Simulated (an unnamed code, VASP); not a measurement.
**MgZn4O5 in VASP and in the unnamed code**

```xyz
20
Lattice="3.2498 0.0000 0.0000 -1.6249 2.8144 0.0000 0.0000 0.0000 25.9212" Properties=species:S:1:pos:R:3 pbc="T T T"
Mg    0.0000    1.8763    7.1633
Mg    0.0000    1.8763    2.0113
Zn    0.0000    0.0000   25.3231
Zn    0.0000    0.0000   20.1225
Zn    0.0000    0.0000   14.9212
Zn    0.0000    0.0000    9.7167
Zn    0.0000    0.0000    4.5555
Zn    0.0000    1.8763   22.7253
Zn    0.0000    1.8763   17.5222
Zn    0.0000    1.8763   12.3202
O     0.0000    0.0000   23.3399
O     0.0000    0.0000   18.1367
O     0.0000    0.0000   12.9349
O     0.0000    0.0000    7.7349
O     0.0000    0.0000    2.5797
O     0.0000    1.8763   20.7383
O     0.0000    1.8763   15.5360
O     0.0000    1.8763   10.3336
O     0.0000    1.8763    5.1865
O     0.0000    1.8763    0.0334
```

Alike in both runs: task electric field gradients; functional r2SCAN; k mesh 8 × 8 × 1; occupations fermi-dirac, width 0.02 eV; no spin polarisation.

```csv
,VASP,unnamed code
version,VASP 6.6.1,unnamed code
potentials or method,"VASP PAW PBE potentials, release 64 (Mg, Zn, O)","plane-wave PAW, scalar-relativistic"
plane-wave cutoff (eV),520,500
valence electrons in the cell,160,176
```

The unnamed code gave:

| Item | Value |
| --- | --- |
| gap on the k mesh at the Fermi level (eV) | 1.44 |
| pressure (GPa) | -0.6 |
| largest component of the traceless stress (GPa) | 0.07 |
| rms of the force components (eV/Å) | 0.010 |
| Vzz of the field gradient on the site that differs most (V/Å²) | 33.5 |

Estimate VASP's values.

gap on the k mesh at the Fermi level (eV): 1.44; pressure (GPa): 0.1; largest component of the traceless stress (GPa): 0.12; rms of the force components (eV/Å): 0.013; Vzz of the field gradient on the site that differs most (V/Å²): 35.0.

Atom by atom the forces differ by 0.021 eV/Å (rms over components). The two sets of potentials don't hold the same shells in valence.

Caveats: the PAW data sets were made with another functional, which shifts forces and pressure a little (VASP). r2SCAN opens gaps a little over a GGA but as a rule still falls short of measured ones.

Run times:

- unnamed code: 94 s of wall time on 1 thread of an Arm Neoverse V1, started by `dft run input.yaml --threads 1 --pin off --max-ram 2560MiB --backend cpu --events-out ev --progress --plain --runs-dir out`.

Each run was timed once on a shared host, so it is rough. A time includes anything else that the run computed. The unnamed code was a development build.
